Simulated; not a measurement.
Co: band structure with r2SCAN

Co:

```
Co
1.0
     2.47200    0.00000    0.00000
    -1.23600    2.14081    0.00000
     0.00000    0.00000    4.02114
Co
2
Direct
  0.66667 0.33333 0.75000
  0.33333 0.66667 0.25000
```

```
Program             : unnamed code
Task                : band structure
Functional          : r2SCAN
Potentials or basis : all-electron LAPW, scalar-relativistic
Cutoff              : 315 eV (chosen from the basis error)
Basis error allowed : 0.001 eV/atom
k mesh              : 12 × 12 × 7
Occupations         : fermi-dirac, width 0.05 eV
Spin                : collinear spin, ferromagnetic start
Starting moments    : [2.0, 2.0] μB
```

The pressure is 0.3 GPa, the band gap along the path is none (metal or under the smearing width) and the net moment is 3.56 μB per cell. The absolute moment is 4.18 μB per cell and the site moments are Co +1.87 μB.

Stress tensor (GPa, compression positive):
```
-0.11  0.00  0.00
 0.00 -0.11  0.00
 0.00  0.00  1.12
```

Levels at the corners of the path, in eV from the Fermi level:
Spin up:
```tsv
point	band 17	band 18	band 19	band 20	band 21	band 22
Γ	-2.78	-1.67	-1.67	-0.40	6.21	22.70
M	-1.45	-1.32	0.89	3.10	9.82	10.58
K	-1.72	-1.68	4.31	5.27	5.27	12.68
Γ	-2.78	-1.67	-1.67	-0.40	6.21	22.70
A	-1.98	-1.98	-1.98	-1.98	15.27	15.27
L	-1.38	-1.38	1.38	1.38	7.25	7.25
H	-1.56	-1.56	5.69	5.69	7.27	7.27
A	-1.98	-1.98	-1.98	-1.98	15.27	15.27
```
Spin down:
```
point  band 13  band 14  band 15  band 16  band 17  band 18  band 19  band 20
    Γ    -0.89    -0.89    -0.49    -0.49     0.06     0.06     1.37     1.37
    M    -1.08    -0.99    -0.64     1.47     1.64     1.65     2.68     4.44
    K    -1.41    -1.41    -0.28     1.11     1.11     1.36     5.38     6.31
    Γ    -0.89    -0.89    -0.49    -0.49     0.06     0.06     1.37     1.37
    A    -0.95    -0.95    -0.95    -0.95     1.00     1.00     1.00     1.00
    L    -0.04    -0.04     0.15     0.15     1.58     1.58     2.21     2.21
    H    -2.04    -2.04    -0.04    -0.04     1.32     1.32     6.46     6.46
    A    -0.95    -0.95    -0.95    -0.95     1.00     1.00     1.00     1.00
```

Wall time 32 s on 2 threads of Intel(R) Xeon(R) 6975P-C (Granite Rapids), with other jobs on the host, peak memory 0.67 GiB.
